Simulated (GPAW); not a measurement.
Here is a GPAW 26.7.0 calculation.

The input run.py:

```python
from ase.eos import EquationOfState
from ase.io import Trajectory, read
from ase.units import GPa
from gpaw import GPAW, PW

atoms = read('CoSi.cif')
atoms.set_initial_magnetic_moments([2.0, 2.0, 2.0, 2.0, 0.0, 0.0, 0.0, 0.0])

traj = Trajectory('eos.traj', 'w')
volumes, energies = [], []
for x in [0.94, 0.96, 0.98, 1.0, 1.02, 1.04, 1.06]:
    a = atoms.copy()
    a.set_cell(atoms.cell * x**(1 / 3), scale_atoms=True)
    calc = GPAW(mode=PW(600),
                xc={'name': 'vdW-DF2', 'backend': 'libvdwxc'},
                kpts={'size': (4, 4, 4), 'gamma': True},
                occupations={'name': 'fermi-dirac', 'width': 0.05},
                nbands=51,
                convergence={'density': 1e-05, 'energy': 1e-05},
                maxiter=150,
                txt=f'eos-{x:.2f}.txt')
    a.calc = calc
    energies.append(a.get_potential_energy(force_consistent=True))
    volumes.append(a.get_volume())
    calc.write(f'eos-{x:.2f}.gpw')
    traj.write(a)
    print(f'{x:.2f} {volumes[-1]:10.4f} A^3 {energies[-1]:14.6f} eV', flush=True)

v0, e0, B = EquationOfState(volumes, energies, eos='birchmurnaghan').fit()
print(f'V0 = {v0:.4f} A^3, E0 = {e0:.6f} eV, B0 = {B / GPa:.2f} GPa')
```

Contents of CoSi.cif:

```cif
data_CoSi
_cell_length_a 4.43800000
_cell_length_b 4.43800000
_cell_length_c 4.43800000
_cell_angle_alpha 90.00000000
_cell_angle_beta 90.00000000
_cell_angle_gamma 90.00000000
_space_group_name_H-M_alt 'P2_13'
_space_group_name_Hall 'P 2ac 2ab 3'
_space_group_IT_number 198
loop_
_space_group_symop_operation_xyz
'x,y,z'
'-x+1/2,-y,z+1/2'
'x+1/2,-y+1/2,-z'
'-x,y+1/2,-z+1/2'
'z,x,y'
'z+1/2,-x+1/2,-y'
'-z,x+1/2,-y+1/2'
'-z+1/2,-x,y+1/2'
'y,z,x'
'-y,z+1/2,-x+1/2'
'-y+1/2,-z,x+1/2'
'y+1/2,-z+1/2,-x'
loop_
_atom_site_label
_atom_site_type_symbol
_atom_site_symmetry_multiplicity
_atom_site_Wyckoff_symbol
_atom_site_fract_x
_atom_site_fract_y
_atom_site_fract_z
_atom_site_occupancy
Co1 Co 4 a 0.8600000000 0.6400000000 0.3600000000 1
Si1 Si 4 a 0.1570000000 0.3430000000 0.6570000000 1
```

Potentials or basis: GPAW PAW data sets (gpaw-data 1.2.1), pw.

The run is started by

```sh
$ OMP_NUM_THREADS=1 python run.py
```

What does it give for the equilibrium volume?

11.71 Å³/atom (rough: see the caveat).

Estimate the bulk modulus at fixed shape and positions.

189 GPa (rough).

Energy against volume, from the lowest point:
```
volume (Å³/atom)  energy (meV/atom)
          10.271             128.48
          10.489              88.99
          10.708              57.73
          10.926              33.57
          11.145              16.59
          11.363               5.55
          11.582               0.00
```

Caveat: the minimum lies near or beyond the end of the volumes run; the cell was scaled at fixed shape and fractional positions, which overstates the stiffness of a crystal with free parameters, most of all of layers and chains; the PAW data sets were made with another functional, which shifts forces and pressure a little.

Timing: the vdW-DF2 equation of state behind this (8 atoms in its input) needed 18 min of wall time on one thread of Arm Neoverse V1. The host was shared with other jobs.
